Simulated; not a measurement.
# La2Sn4Ir, space group Amm2: a conversion between chain and input file

With the DFT code, driven from Python.

Typed at the interpreter:
```pycon
>>> from pathlib import Path
>>> import dft as az
>>> FILLING = 'Fermi-Dirac'
>>> SIGMA = 0.15
>>> XC = 'pbe'
>>> lattice = az.Lattice.of(
...     (4.691238, 0.0, 0.0),
...     (0.0, 2.364971, 8.584604),
...     (0.0, -2.364971, 8.584604),
... )
>>> sites = [
...     ('La', (0.0, 0.897354, 0.897354)),
...     ('La', (0.5, 0.102495, 0.102495)),
...     ('Sn', (0.0, 0.540294, 0.540294)),
...     ('Sn', (0.5, 0.426741, 0.426741)),
...     ('Sn', (0.0, 0.261894, 0.261894)),
...     ('Sn', (0.5, 0.763632, 0.763632)),
...     ('Ir', (0.0, 0.69159, 0.69159)),
... ]
>>> xtal = az.Crystal(lattice=lattice)
>>> for symbol, position in sites:
...     xtal = xtal.atom(symbol, position)
...
>>> xtal.resolved().tree()['lattice']
((4.691238, 0.0, 0.0), (0.0, 2.364971, 8.584604), (0.0, -2.364971, 8.584604))
>>> calc = (
...     xtal.calculation()
...     .occupations(FILLING, width=SIGMA)
...     .kpoints(5, center='gamma')
...     .functional(XC)
...     .phonons('fd', supercell=2, temperatures=(0, 800, 100))
... )
>>> Path('written.yaml').write_text(calc.to_yaml())
786
>>> back = az.Calculation.from_yaml('written.yaml')
>>> print(back.to_python())
(
    az.Lattice.of(((4.691238, 0.0, 0.0), (0.0, 2.364971, 8.584604), (0.0, -2.364971, 8.584604)))
    .atom("La", (0.0, 0.897354, 0.897354))
    .atom("La", (0.5, 0.102495, 0.102495))
    .atom("Sn", (0.0, 0.540294, 0.540294))
    .atom("Sn", (0.5, 0.426741, 0.426741))
    .atom("Sn", (0.0, 0.261894, 0.261894))
    .atom("Sn", (0.5, 0.763632, 0.763632))
    .atom("Ir", (0.0, 0.69159, 0.69159))
    .calculation()
    .kpoints(5, 5, 5, shift=(0.0, 0.0, 0.0))
    .functional("pbe")
    .occupations(method="fermi_dirac", width=0.15)
    .phonons(method="fd", supercell=(2, 2, 2), temperatures=(0.0, 800.0, 100.0))
)
>>> print('same input:', back.to_yaml() == calc.to_yaml())
same input: True
```

`written.yaml`, as written:
```yaml
crystal:
  lattice:
    - [4.691238, 0.0, 0.0]
    - [0.0, 2.364971, 8.584604]
    - [0.0, -2.364971, 8.584604]
  atoms:
    - { symbol: La, position: [0.0, 0.897354, 0.897354] }
    - { symbol: La, position: [0.5, 0.102495, 0.102495] }
    - { symbol: Sn, position: [0.0, 0.540294, 0.540294] }
    - { symbol: Sn, position: [0.5, 0.426741, 0.426741] }
    - { symbol: Sn, position: [0.0, 0.261894, 0.261894] }
    - { symbol: Sn, position: [0.5, 0.763632, 0.763632] }
    - { symbol: Ir, position: [0.0, 0.69159, 0.69159] }
kpoints:
  mp_grid:
    grid: [5, 5, 5]
    shift: [0.0, 0.0, 0.0]
hamiltonian:
  xc: pbe
scf:
  occupations:
    method: fermi_dirac
    width: 0.15
phonons:
  method: fd
  supercell: [2, 2, 2]
  temperatures:
    t_min: 0.0
    t_max: 800.0
    t_step: 100.0
```

The input is only written out: it wasn't run, and its settings aren't tested. The structure comes from a database and needn't be a stable phase.

Run time: the run behind this (7 atoms in its input) needed 0.4 s of wall time on one thread of Intel Xeon Platinum 8375C (Ice Lake). The host was shared, so the time is rough. The program was a development build.
